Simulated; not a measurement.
# TiPd2 (I4/mmm): notebook

The runs below take TiPd2 through band structure, with PBEsol.

Everything below comes from runs of the program. Logs are shortened: lines on timing, memory, paths and dates and some standing lists are left out, and cuts for length are marked.

## Step 1: The structure

Symmetry: I4/mmm, No. 139, tetragonal system. Conventional cell: a = 3.275 Å, b = 3.275 Å, c = 8.776 Å, α = 90.00°, β = 90.00°, γ = 90.00°. Around Pd (site symmetry 4mm) lie 5 Ti at 2.69 to 3.01 Å and 5 Pd at 2.75 to 2.83 Å. Ti (site symmetry 4/mmm) is surrounded by 10 Pd at 2.69 to 3.01 Å.

The cell comes from a database or a generator and needn't be the stable form of this composition.

## Step 2: Band structure, PBEsol

Input file input.yaml:

```yaml
crystal:
  lattice:
    - [-1.637398, 1.637398, 4.388233]
    - [1.637398, -1.637398, 4.388233]
    - [1.637398, 1.637398, -4.388233]
  atoms:
    - { symbol: Pd, position: [0.343135, 0.343135, 0.0] }
    - { symbol: Pd, position: [0.656865, 0.656865, 0.0] }
    - { symbol: Ti, position: [0.0, 0.0, 0.0] }
kpoints:
  mp_grid: { grid: [11, 11, 11] }
  band_path:
    path:
      - [0.0, 0.0, 0.0]
      - [-0.5, 0.5, 0.0]
      - [-0.5, 0.5, -0.0696144117]
      - [-0.2848072059, 0.2848072059, -0.2848072059]
      - [0.0, 0.0, 0.0]
      - [0.5, 0.5, -0.5]
      - [0.2848072059, 0.7151927941, -0.7151927941]
      - [0.0, 0.5, -0.5]
    npoints: 10
scf:
  occupations: { method: fermi_dirac, width: 0.05 }
hamiltonian:
  xc: pbesol
  pseudopotentials: { kind: all_electron, datasets: crystal }
output:
  forces: true
  stress: true
  eigenvalues: true
  elf: true
  volumetric_format: npy
```

Potentials or basis: all-electron PAW datasets made for the crystal.

On the command line:

```
> dft run input.yaml --threads 2 --pin off --max-ram 8192MiB --backend cpu --events-out ev --progress --plain --runs-dir out
```

Standard output:

```text
Warning: RAYON_NUM_THREADS=2 ignored (pool sized by the plan → 2); use --threads N
basis.fft_grid_basis auto: the FFT boxes are laid along the combinations [[1, 0, 1], [0, 1, 1], [0, 0, 1]] of the cell's own vectors, 3.275, 3.275 and 4.962 Å long. The dense box has 18×18×30 points. Along the cell's own vectors, as sized, it would have 30×30×30, 2.78 times as many. Of the 16 symmetry operations that the crystal satisfies within crystal.symmetry.tolerance (time reversal apart; of a slab, those that keep its plane) the dense box along the cell's own vectors carries 16, and the one as laid loses 12 of those. basis.fft_grid_basis: typed keeps the cell's own vectors: state it where this run's energies or levels are differenced outside the engine with another run's, or held beside a run that keeps those vectors.
hamiltonian.pseudopotentials.datasets: crystal makes datasets for this crystal and solves the spheres of its atoms anew in each pass: cutoff 280.0 eV, the density's 1120.0 eV; for an error of 0.50 meV an atom under PBE, 1.5 meV for the cell; an energy difference from a run of another recipe may be off by several times the error for the cell, under r2SCAN by more, where some 0.1 meV an atom stays at smaller errors; Ti in spheres of 1.318 Å, 4 of its electrons in bands, 8 on its site; Pd in spheres of 1.376 Å, 10 of its electrons in bands, 8 on its site; only band paths and densities of states list, in semicore columns, the levels of the semicore shells that are solved separately: 3s of Ti, 3p of Ti, 4s of Pd, 4p of Pd
band count auto-derived: 19 (N_el = 24.0; filled up to band 12; 16 by the electrons, moments and atoms)
Engine: dft, x86_64-unknown-linux-gnu
Pseudopotentials: kind: all_electron
Pseudopotential: Pd, paw, valence charge 18, recommended cutoff 280 eV (normal), crystal/all_electron/pbesol/scalar/gaussian/Pd, Koelling and Harmon's equation, gaussian nucleus
Pseudopotential: Ti, paw, valence charge 12, recommended cutoff 280 eV (normal), crystal/all_electron/pbesol/scalar/gaussian/Ti, Koelling and Harmon's equation, gaussian nucleus
Functional definition: PBEsol
  exchange = pbesol_x
  correlation = pbesol_c
Crystal: 3 atoms, lattice volume = 47.061 Å³
Basis set: ecut = 280 eV, 495 PW (Γ), FFT grids on a1+a3, a2+a3, a3, exchange–correlation on 36×36×60 points (8 copies of the dense FFT grid, shifted against one another)
Bands: 19, of which v1, the nominal top of the filled ones, is band 12 counted from 1 (11 counted from 0)
Symmetry: 16 space group operations
Space group: I4/mmm (ITA 139), of the structure as read, at distance tolerance 3.6e-5 Å
k-points: 126 of 1331
Non-local potential: Pd, projectors of the file, l = 0: 1, l = 1: 1, l = 2: 2
Non-local potential: Ti, projectors of the file, l = 0: 1, l = 1: 1, l = 2: 2
PAW form: soft (Blöchl's): semilocal exchange-correlation on the pseudo side does not see the compensation charge
PAW one-centre angular grid: Pd, 590 points (default); XC on its mesh's 1877 points in the sphere
PAW one-centre angular grid: Ti, 590 points (default); XC on its mesh's 1937 points in the sphere
Initial density: superposition of atomic densities (neutral atoms: chi_scale 0, normalization atom)
Initial wavefunctions: pseudopotential atomic-orbital guess
Functional: x = pbesol(κ = 0.804, μ = 0.12345679012345678), c = pbesol(β = 0.046)
iter 1 solved again at ethr=3.31e-2 eV; its pass at ethr=1.00e-1 eV (dr2=7.93e0 eV) is discarded
SCF iter   1: F=—  HF=-297691.954593 eV  |F-HF|=—  |Δ(HF+E_count)|=         —  Δρ=1.20e-1  dr2=8.02e0  ethr=3.31e-2  ⟨swp⟩=2.0  Hψ=13166  notcnv=0
preconditioner: auto → Kerker (q_TF=auto, 2.439 Å⁻¹)  [metal: Δε(μ)=0.016 eV  Ē_g=5.916 eV  σ=0.050 eV  W_gap=0.08  n_scr=10 (ndim 8)  ℏωp=26.5 eV  f_vac=0.000  D(μ)=2.05/eV (n_scr^D=14)]
SCF iter   2: F=—  HF=-297690.788291 eV  |F-HF|=—  |Δ(HF+E_count)|=    1.17e0  Δρ=4.52e-2  dr2=1.19e0  ethr=3.31e-2  ⟨swp⟩=2.0  Hψ=4788  notcnv=0
SCF iter   3: F=—  HF=-297690.475505 eV  |F-HF|=—  |Δ(HF+E_count)|=   3.13e-1  Δρ=2.59e-2  dr2=4.39e-1  ethr=4.97e-3  ⟨swp⟩=3.0  Hψ=5639  notcnv=0
iter 4 solved again at ethr=6.62e-5 eV; its pass at ethr=1.83e-3 eV (dr2=1.59e-2 eV) is discarded
SCF iter   4: F=—  HF=-297690.396351 eV  |F-HF|=—  |Δ(HF+E_count)|=   7.92e-2  Δρ=6.64e-3  dr2=1.50e-2  ethr=6.62e-5  ⟨swp⟩=2.6  Hψ=10278  notcnv=0  defer=11
SCF iter   5: F=—  HF=-297690.428350 eV  |F-HF|=—  |Δ(HF+E_count)|=   3.20e-2  Δρ=6.82e-3  dr2=2.81e-2  ethr=6.27e-5  ⟨swp⟩=3.1  Hψ=5377  notcnv=0  defer=2
SCF iter   6: F=—  HF=-297690.426122 eV  |F-HF|=—  |Δ(HF+E_count)|=   2.23e-3  Δρ=1.53e-3  dr2=1.90e-3  ethr=6.27e-5  ⟨swp⟩=2.7  Hψ=4778  notcnv=0  defer=1
SCF iter   7: F=—  HF=-297690.427768 eV  |F-HF|=—  |Δ(HF+E_count)|=   1.65e-3  Δρ=6.71e-4  dr2=2.35e-4  ethr=7.92e-6  ⟨swp⟩=2.2  Hψ=5324  notcnv=0  defer=1
SCF iter   8: F=—  HF=-297690.427744 eV  |F-HF|=—  |Δ(HF+E_count)|=   2.40e-5  Δρ=2.67e-4  dr2=5.13e-5  ethr=9.80e-7  ⟨swp⟩=2.1  Hψ=3961  notcnv=0  defer=1
SCF iter   9: F=—  HF=-297690.427741 eV  |F-HF|=—  |Δ(HF+E_count)|=   3.05e-6  Δρ=7.78e-5  dr2=4.00e-6  ethr=2.14e-7  ⟨swp⟩=2.0  Hψ=3950  notcnv=0  defer=1
SCF iter  10: F=-297690.427741 eV  HF=-297690.427741 eV  |F-HF|=2.24e-8  |Δ(HF+E_count)|=   3.61e-7  Δρ=6.48e-6  dr2=2.33e-8  ethr=1.67e-8  ⟨swp⟩=2.3  Hψ=3988  notcnv=0  defer=1
SCF 1 converged in 10 iterations: F = -297690.427746 eV  dr2 = 2.33e-8
  Residual-converged pass: ⟨swp⟩=4.0  Hψ=6892  notcnv=0  max |occ|·‖R‖ = 6.4e-6 eV (tolerance 6.5e-6 eV)  dr2=1.55e-8  dr2_onsite=1.10e-8  max |Δocc| = 1.2e-8
NSCF: frozen V_eff on 71 k-points
SCF converged after 10 iterations
Free energy (F): -297690.427746 eV
Harris-Foulkes:  -297690.427746 eV  (|F-HF|=2.24e-8)
Internal energy: -297690.407959 eV  (E = F + TS)
E sigma→0 (E₀):  -297690.417853 eV
Entropy (-TS):   -0.019787 eV (-6.596 meV/atom)
Past the cutoff: the bands carry plane waves up to 1.75 times it, of which those up to 1.5 times it add -0.000334 eV an atom, each by itself; the spheres take 0.000206 eV an atom off the energy for waves past 1.75 times it
By the cutoff:   a pressure is off by up to 0.008 GPa (1.2 times the spheres' own share and the shells' term, over an atom's volume, and 0.004 GPa: a bound that held against runs at twice the plane waves)
Past the cutoffs: a stress includes 0.0043 GPa for waves and charges beyond them, in addition to the slope of what the spheres take
In the spheres:  the bands' charges fall short by 1.6e-7 e at most (sound up to 1e-3), those of shells solved beside the bands by 2.4e-6 e (sound up to 5e-4)
Fermi energy:    18.614148 eV
--- Per-component energies (eV) ---
  E_band       = 377.611939
  E_kinetic    = 329.026862
  E_local      = -3313.006437  (includes V_loc(G=0)·N_el)
  E_nonlocal   = 443.462567
  E_hartree    = 1821.010944
  E_xc         = -191.289632
  E_vxc        = -211.123644  (∫ρ·V_xc dr)
  E_paw        = -301691.586305  (= ΣΔE_a)
  E_vpaw       = -11911.367019  (= ΣTr[D̂ρ^β])
  E_ewald      = -6486.623194
  E_smearing   = -0.019787  (= −TS)
  E_closure    = 11398.597237  (closes the sum)
  Σ components = -297690.427746   (vs F -297690.427746, Δ=0.00e0)
  The terms above E_closure are by the made datasets' own strengths, without shells solved beside the bands.
--- Forces (eV/Å), atoms counted from 1 ---
  atom   1  Pd    -0.00000000    -0.00000000     0.07810861
  atom   2  Pd     0.00000000    -0.00000000    -0.07810861
  atom   3  Ti     0.00000000     0.00000000     0.00000000
  max |Σ_I F_I| component: 4.16e-17 eV/Å
--- Stress (GPa, compression-positive) ---
       -8.016666       0.000000       0.000000
        0.000000      -8.016666      -0.000000
        0.000000      -0.000000      -8.999063
  P = ⅓ Tr σ = -8.3441 GPa (-83.441 kbar)
  It holds what live shells' own plane waves past their cutoff add
--- Band table (eV; the first three rows and the last of 126) ---
  k-point 0: bands = ["11.5596", "14.4136", "14.6065", "14.8923", "15.1901", "15.5039", "16.0136", "16.0136", "16.2833", "16.2833", "17.1689", "18.1166", "19.5217", "19.5229", "19.5229", "20.7138", "23.4123"]
  k-point 1: bands = ["11.8360", "14.4869", "14.7142", "14.8945", "15.1308", "15.5062", "15.9747", "15.9828", "16.0167", "16.3940", "16.9565", "18.2622", "19.5110", "19.5532", "19.7401", "20.7659", "23.7211"]
  k-point 2: bands = ["12.5773", "14.7005", "14.7989", "14.9363", "14.9992", "15.5916", "15.6092", "15.7270", "15.9131", "16.6433", "17.0130", "18.4362", "19.4366", "19.6818", "19.9801", "20.6783", "24.5235"]
  k-point 125: bands = ["13.5675", "13.6383", "13.7320", "13.9280", "15.2290", "15.4465", "15.7700", "16.0418", "16.6293", "16.9431", "17.0068", "17.8632", "19.2067", "20.3262", "20.4054", "20.5124", "20.7425"]
```

bands.tsv:

```text
# k_distance	band_0	band_1	band_2	band_3	band_4	band_5	band_6	band_7	band_8	band_9	band_10	band_11	band_12	band_13	band_14	band_15	band_16	band_17	band_18	semicore_0	semicore_1	semicore_2	semicore_3	semicore_4	semicore_5	semicore_6	semicore_7	semicore_8	semicore_9	semicore_10	semicore_11
# fermi_ev = 18.614148
[... 81 lines left out ...]
5.349759	-4.983803	-4.527664	-3.985947	-3.844218	-3.650455	-3.303321	-2.525979	-2.518604	-2.014822	-1.219356	-0.981733	0.042828	0.712890	1.254712	1.466569	1.828867	2.340265	2.713980	8.124866	-84.341383	-84.332208	-57.104721	-50.173688	-50.142542	-50.089522	-50.078322	-50.058906	-49.984798	-33.501078	-33.430672	-33.381572
5.387965	-4.984523	-4.525199	-3.987865	-3.832060	-3.654980	-3.292446	-2.538644	-2.534388	-2.019969	-1.218620	-0.983210	0.045603	0.721049	1.314919	1.420273	1.830649	2.342211	2.715797	8.093867	-84.341416	-84.332173	-57.104715	-50.173643	-50.142782	-50.089299	-50.078543	-50.058807	-49.984731	-33.501136	-33.430658	-33.381571
```

Wall time 1.8 min (2 threads of Intel Xeon at 2.50GHz (Skylake/Cascade Lake), shared host); peak memory 0.83 GiB.

Results:

```yaml
Free_energy: -297690.4277 eV
Pressure: -8.3 GPa
Largest_force: 0.078 eV/Å
Band_gap_along_the_path: none (metal or under the smearing width)
```

Forces on the atoms (eV/Å):
```
Pd   0.000  0.000  0.078
Pd   0.000  0.000 -0.078
Ti   0.000  0.000  0.000
```

Stress tensor (GPa, compression positive):
```
-8.02  0.00  0.00
 0.00 -8.02  0.00
 0.00  0.00 -9.00
```

Levels at the corners of the path, in eV from the Fermi level:
```csv
point,band 10,band 11,band 12,band 13,band 14,band 15
Γ,-2.33,-1.45,-0.50,0.91,0.91,0.91
X,-1.19,-0.95,-0.94,0.45,1.54,1.58
Y,-1.39,-1.00,-0.90,0.73,1.53,1.60
S,-1.21,-0.79,-0.71,0.07,1.08,1.56
Γ,-2.33,-1.45,-0.50,0.91,0.91,0.91
Z,-1.77,-1.77,-0.70,0.53,1.78,1.78
S1,-1.21,-0.79,-0.71,0.07,1.08,1.56
N,-1.22,-0.98,0.05,0.72,1.31,1.42
```

## Step 3: Band structure, PBEsol

Edit input.yaml of step 2 so:

```diff
@@ -26,3 +26,6 @@
   xc: pbesol
-  pseudopotentials: { kind: all_electron, datasets: crystal }
+  pseudopotentials:
+    kind: all_electron
+    lapw: { basis_error: 0.002 }
+    dirac_shells: { Pd: ["3p", "3d"], Ti: ["2p"] }
 output:
@@ -31,3 +34 @@
   eigenvalues: true
-  elf: true
-  volumetric_format: npy
```

Potentials or basis: all-electron LAPW, inner shells corrected to Dirac's equation.

On the command line:

```
> dft run input.yaml --threads 2 --pin off --max-ram 8192MiB --backend cpu --events-out ev --progress --plain --runs-dir out
```

Wall time 1.9 min (2 threads of Intel Xeon at 2.50GHz (Skylake/Cascade Lake), shared host); peak memory 0.75 GiB.

The run converged. Its results:

| Property | Result |
| --- | --- |
| Free energy | -297746.4091 eV |
| Pressure | -8.3 GPa |
| Largest force | 0.078 eV/Å |
| Band gap along the path | none (metal or under the smearing width) |

Forces on the atoms (eV/Å):
```
Pd   0.000  0.000  0.078
Pd   0.000  0.000 -0.078
Ti   0.000  0.000  0.000
```

Stress tensor (GPa, compression positive):
```
-8.00  0.00  0.00
 0.00 -8.00  0.00
 0.00  0.00 -8.99
```

Levels at the corners of the path, in eV from the Fermi level:
```csv
point,band 30,band 31,band 32,band 33,band 34,band 35,band 36,band 37,band 38,band 39
Γ,-2.60,-2.33,-2.33,-1.45,-0.50,0.91,0.91,0.91,2.10,4.80
X,-1.50,-1.42,-1.19,-0.95,-0.94,0.45,1.54,1.58,2.28,5.45
Y,-1.90,-1.44,-1.39,-1.00,-0.90,0.73,1.53,1.60,2.48,4.65
S,-1.93,-1.47,-1.21,-0.79,-0.71,0.07,1.08,1.56,1.69,2.23
Γ,-2.60,-2.33,-2.33,-1.45,-0.50,0.91,0.91,0.91,2.10,4.80
Z,-2.54,-2.08,-1.77,-1.77,-0.71,0.53,1.78,1.78,1.94,2.30
S1,-1.93,-1.47,-1.21,-0.79,-0.71,0.07,1.08,1.56,1.69,2.23
N,-2.53,-2.02,-1.22,-0.98,0.05,0.72,1.32,1.42,1.83,2.34
```
